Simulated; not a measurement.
# CrN: equation of state with r2SCAN

The system is CrN.

```
Cr N
1.0
     2.67179    0.00000    0.00000
    -1.33589    2.31383    0.00000
     0.00000    0.00000    2.57894
Cr N
1 1
Direct
  0.66667 0.33333 0.50000
  0.33333 0.66667 0.00000
```

The cell comes from a database or a generator and needn't be the stable form of this composition.

```yaml
Program: an electronic-structure code
Task: equation of state
Functional: r2SCAN
Potentials_or_basis: built-in PAW
Cutoff: 500 eV
Density_cutoff: 2000 eV
k_mesh: 11 × 11 × 10
Occupations: fermi-dirac, width 0.05 eV
Spin: collinear spin, ferromagnetic start
Starting_moments: "[3.0, 0.0] μB"
```

The equilibrium volume is 7.96 Å³/atom. The bulk modulus at fixed shape and positions is 358 GPa and the pressure derivative of the bulk modulus is 5.3 (rough: it moves with the points fitted).

Energy against volume, from the lowest point:
```tsv
volume (Å³/atom)	energy (meV/atom)
7.493	34.45
7.653	14.28
7.812	3.13
7.972	0.00
8.131	3.99
8.290	14.27
8.450	29.87
```

All runs of the series together: 82 s on 2 threads of AMD EPYC 7R13 Processor (Zen 3), on a shared host.

Caveat: the magnetic or orbital state may not be the lowest; the cell was scaled at fixed shape and fractional positions, which overstates the stiffness of a crystal with free parameters, most of all of layers and chains; the PAW data sets were made with another functional, which shifts forces and pressure a little.
